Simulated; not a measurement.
The cell is H4NF (P6_3mc) from a database of computed structures; cell and atoms were relaxed with r2SCAN+rVV10. Space group P6_3mc (No. 186), hexagonal; a = 4.413 Å, c = 7.135 Å in the conventional setting, 10.03 Å³ an atom. H has 1 N at 1.04 Å and 1 F at 1.65 Å; N has 4 H at 1.04 Å; F has 4 H at 1.65 Å.

The questions ask for values computed with a plane-wave code on this geometry. No spin polarisation and no zero-point or thermal motion.

Given (6×6×4 mesh): The r2SCAN gap is indirect, 6.59 eV (K to Γ), below the direct gap of 6.85 eV at Γ.

Task: How does the gap change from r2SCAN to PBE (6×6×4)?

Result: PBE gives an indirect gap of 6.03 eV, from K to Γ; the least direct gap is 6.28 eV at Γ. The gap differs by -0.56 eV from r2SCAN's.

Task: What does HSE06 give for the gap (6×6×2 mesh)?

Result: The HSE06 gap is indirect, 7.85 eV (K to Γ), below the direct gap of 8.13 eV at Γ. The gap differs by +1.26 eV from r2SCAN's.

Task: How does the gap change from r2SCAN to PBE0 (6×6×2)?

Result: With PBE0 the valence top lies at K and the conduction bottom at Γ, 8.62 eV higher; the smallest vertical gap, at Γ, is 8.90 eV. The gap differs by +2.03 eV from r2SCAN's.

Task: What do these levels agree on?

Result: r2SCAN covers 31 % of the step from PBE to HSE06. All these functionals give a gap of the same kind, indirect.

The meshes of the hybrids are coarse, so their gaps aren't converged to the digits shown.

Time and hardware: 6 timed runs behind this (inputs of 12 atoms) took 5.4 to 36 s of wall time each (median 11 s), on one NVIDIA H100 GPU, with 2 threads of AMD EPYC 7R13 (Zen 3). Of these: PBE band structure, 5.4 s; r2SCAN+rVV10 relaxation, 10 s; r2SCAN single point, 10 s; HSE06 single point, 28 s; PBE0 single point, 36 s. This isn't a like-for-like benchmark. The hosts were shared with other jobs. The program was a development build.
